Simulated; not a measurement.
# RuP2 (P2Ru-type): zero-pressure volume and bulk modulus with PBE + D4

An exercise on one series of results from a longer session: the logs are not shown, and one member is left open.

Program: an electronic-structure code. Level of theory: DFT PBE + D4, scalar-relativistic, plane waves, PAW. These are calculated values, not measurements.

**The structure to begin with**

It takes space group Pnnm (No. 58, orthorhombic). The conventional cell has a = 5.113 Å, b = 5.888 Å, c = 2.875 Å, α = 90.00°, β = 90.00°, γ = 90.00°. P (site symmetry m) is surrounded by 1 P at 2.23 Å and 3 Ru at 2.34 to 2.37 Å. Around Ru (site symmetry 2/m) lie 6 P at 2.34 to 2.37 Å.

As a file:

```cif
data_structure
_symmetry_space_group_name_H-M 'P 1'
_symmetry_Int_Tables_number 1
_cell_length_a 5.1129
_cell_length_b 5.8877
_cell_length_c 2.8750
_cell_angle_alpha 90.000
_cell_angle_beta 90.000
_cell_angle_gamma 90.000
_cell_volume 86.55
loop_
_atom_site_label
_atom_site_type_symbol
_atom_site_fract_x
_atom_site_fract_y
_atom_site_fract_z
_atom_site_occupancy
P1 P 0.16181 0.37247 0.00000 1
P2 P 0.83819 0.62753 0.00000 1
P3 P 0.66181 0.12753 0.50000 1
P4 P 0.33819 0.87247 0.50000 1
Ru1 Ru 0.00000 0.00000 0.00000 1
Ru2 Ru 0.50000 0.50000 0.50000 1
```

At PBE, an earlier run found 3.87 GPa for this cell of 14.424 Å³/atom (6×4×8 mesh), mesh gap 0.49 eV. The cell is compressed at this level.

Set-up of the first run:

input.yaml reads:

```yaml
crystal:
  lattice:
    - [5.1128861041, 0.0, 0.0]
    - [0.0, 5.8877189725, 0.0]
    - [0.0, 0.0, 2.8749998341]
  atoms:
    - { symbol: P, position: [0.1618078398, 0.372470284, 0.0] }
    - { symbol: P, position: [0.8381921602, 0.627529716, 0.0] }
    - { symbol: P, position: [0.6618078398, 0.127529716, 0.5] }
    - { symbol: P, position: [0.3381921602, 0.872470284, 0.5] }
    - { symbol: Ru, position: [0.0, 0.0, 0.0] }
    - { symbol: Ru, position: [0.5, 0.5, 0.5] }
basis:
  ecutwfc: 420
  ecutrho_ratio: 4
kpoints:
  mp_grid: { grid: [6, 4, 8] }
hamiltonian:
  xc: pbe
  dispersion: d4
scf:
  occupations: { method: gaussian, width: 0.05 }
output:
  forces: true
  stress: true
  eigenvalues: true
relax:
  f_tol: 0.02
  max_steps: 40
  cell: { stress_tol: 0.2, fix: [volume] }
```

On the command line:

```bash
$ dft run input.yaml --threads 4 --pin off --max-ram 8192MiB --backend cpu --events-out ev --progress --plain --runs-dir out
```

Among the steps run: At the given cell; Stepping to 14.318 Å³/atom; Stepping to 14.343 Å³/atom; Volume × 0.98 of the new zero; Volume × 1.02 of the new zero; Volume × 0.96 of the new zero; Volume × 1.04 of the new zero.

One table of the session follows, with a row left open; its other results are not shown here.

It belongs to the step «Energy and pressure against volume». 

| volume (Å³/atom) | energy (meV/atom) | pressure (GPa) |
| --- | --- | --- |
| 13.770 | 15.42 | 8.95 |
| 14.057 | ? | ? |
| 14.343 | 0.00 | -0.02 |
| 14.630 | 3.45 | -3.78 |
| 14.917 | 13.30 | -7.16 |

**Question.** Estimate the row for volume (Å³/atom) = 14.057.

Worked estimate for «energy (meV/atom)». A straight line through the neighbours (13.770, 15.42) and (14.343, 0.00) gives 15.42 + (0.00 − 15.42) × (14.057 − 13.770) / (14.343 − 13.770) = 7.70; a parabola fitted to 3 rows on both sides gives 3.98.

As computed: energy (meV/atom): 3.71; pressure (GPa): 4.23. In «energy (meV/atom)» the line misses by +3.99 and the parabola by +0.27.

Cost: 8 of the runs behind this (inputs of 6 atoms) took 6.4 to 13 s of wall time each (median 12 s), on 4 threads of Arm Neoverse V1. Of these: PBE fixed-volume relaxation, 8.5 s. The hosts were shared with other jobs. The program was a development build.
